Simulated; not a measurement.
NaMgF₃ (Pm-3m), an elastic constant from a strain scan

The calculation used DFT PBE, scalar-relativistic, plane waves, PAW. The runs took a 420 eV cutoff, a Γ-centred 6×6×6 mesh and Gaussian smearing (0.05 eV). No spin polarisation. Energies are free energies at this smearing, counted from the undisturbed cell; pressure is positive in compression.

Zero of the scan (as given, not relaxed at this level; it stands at 0.2 GPa, and it needn't be the usual structure):

```yaml
crystal:
  lattice:
    - [3.95084, 0.00000, 0.00000]
    - [0.00000, 3.95084, 0.00000]
    - [0.00000, 0.00000, 3.95084]
  atoms:
    - { symbol: Na, position: [0.00000, 0.00000, 0.00000] }
    - { symbol: Mg, position: [0.50000, 0.50000, 0.50000] }
    - { symbol: F, position: [0.50000, 0.50000, 0.00000] }
    - { symbol: F, position: [0.50000, 0.00000, 0.50000] }
    - { symbol: F, position: [0.00000, 0.50000, 0.50000] }
```

The cell is strained by ε times the Voigt pattern (0, 0, 1, 0, 0, 0) (xx, yy, zz, yz, xz, xy; engineering shear) with fractional coordinates fixed. The cell holds 5 atoms in V0 = 61.67 Å³. The stress column is τ = (1/V0) dE/dε, got from the stress tensor σ (compression positive) at each point as −det(1 + εP) σ : P(1 + εP)⁻¹, with P the pattern as a tensor.

```
      ε  ΔE (meV/atom)  τ (GPa)
-0.0200          2.689   -3.379
-0.0150          1.561   -2.525
-0.0100          0.721   -1.717
-0.0050          0.215   -0.951
 0.0000          0.000   -0.225
 0.0050          0.059    0.461
 0.0100          0.332    1.109
 0.0150          0.901    1.724
 0.0175          1.244    2.017
 0.0200              ?        ?
```

Problem. Which combination of elastic constants does this scan measure, and how large is it?

Solution. For small ε, τ = τ0 + Kε with K = pᵀCp, which for this pattern is C11 in the cubic axes. The parabola through τ at ε = -0.0050, 0 and 0.0050 has slope K = 141 GPa at zero. The energies per cell, E = NΔE, of the wider pair ε = ±0.0150 give K = 2[E(ε₊)/ε₊ − E(ε₋)/ε₋]/[(ε₊ − ε₋)V0] = 142 GPa, in agreement.

Problem. Predict the withheld row at ε = 0.0200 from the harmonic law, and compare.

Solution. ΔE = V0(τ0 ε + Kε²/2)/N = 1.828 meV/atom and τ = 2.60 GPa. The calculation gives 1.668 meV/atom and 2.30 GPa: the energy lies 9 % below the harmonic value, as bonds soften when stretched.

Symmetry holds off the tilts and polar distortions that many cubic perovskites undergo.

Cost: 10 of the runs behind this (PBE single point; inputs of 5 atoms) needed 1.6 to 2.9 s of wall time each (median 2.8 s), on one thread (processor not recorded). The program was a development build.
